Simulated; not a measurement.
# Calculated Au-197 nuclear quadrupole resonance for KSn2Au4

Cell: a structure deposited in the COD, taken as it stands.

```cif
data_KSn2Au4
_symmetry_space_group_name_H-M 'I-4c2'
_symmetry_Int_Tables_number 120
_cell_length_a 8.8470
_cell_length_b 8.8470
_cell_length_c 8.1780
_cell_angle_alpha 90.000
_cell_angle_beta 90.000
_cell_angle_gamma 90.000
loop_
_atom_site_label
_atom_site_type_symbol
_atom_site_symmetry_multiplicity
_atom_site_Wyckoff_symbol
_atom_site_fract_x
_atom_site_fract_y
_atom_site_fract_z
K K 4 d 0.0000 0.5000 0.0000
Sn Sn 8 e 0.3560 0.3560 0.2500
Au Au 16 i 0.1452 0.1575 0.0851
```

One atom of each set is listed; the run and its k-mesh use a cell of 14 atoms with edges of 7.47, 7.47, 7.47 Å.

Level of theory: DFT, PBE, plane waves and PAW (field gradients read without the response of the frozen cores, which leaves them typically 4 to 6 % off), scalar-relativistic, 420 eV cutoff, Γ-centred 6×6×6 k-points, Fermi–Dirac smearing 0.05 eV.

Au-197: I = 3/2, Q = 547.0 mb (year-2017 value). Static lattice, zero field.

Problem. At which frequencies do the Au-197 NQR lines lie?

Solution. For I = 3/2 there is one line, ν = (|C_Q|/2)(1 + η²/3)^½.

| site | atoms | V_zz (10²¹ V/m²) | C_Q (MHz) | η | line frequencies (MHz) |
| --- | --- | --- | --- | --- | --- |
| Au | 8 | -15.26 | -202 | 0.77 | 110.5 |

At this cell the PBE pressure is 5 GPa, so with PBE the cell would grow if it were relaxed. The run finds no gap above 0.1 eV (a metal, or nearly one), so the gradients can move by 10 % or more with the k-mesh. Spin–orbit coupling is left out, which by the program's warning shifts gradients at and beside heavy atoms such as Au by some per cent, and by up to a factor of two.

Cost: the run behind this (14 atoms in its input) took 6 min (wall time) on one thread of AMD EPYC (Zen 3), with a peak memory of 1.2 GiB. Launch command: `dft run input.yaml --threads 1 --pin off --max-ram 3072MiB --backend cpu --events-out ev --progress --plain --runs-dir out`. The host was shared, so the time is rough. The program was a development build.
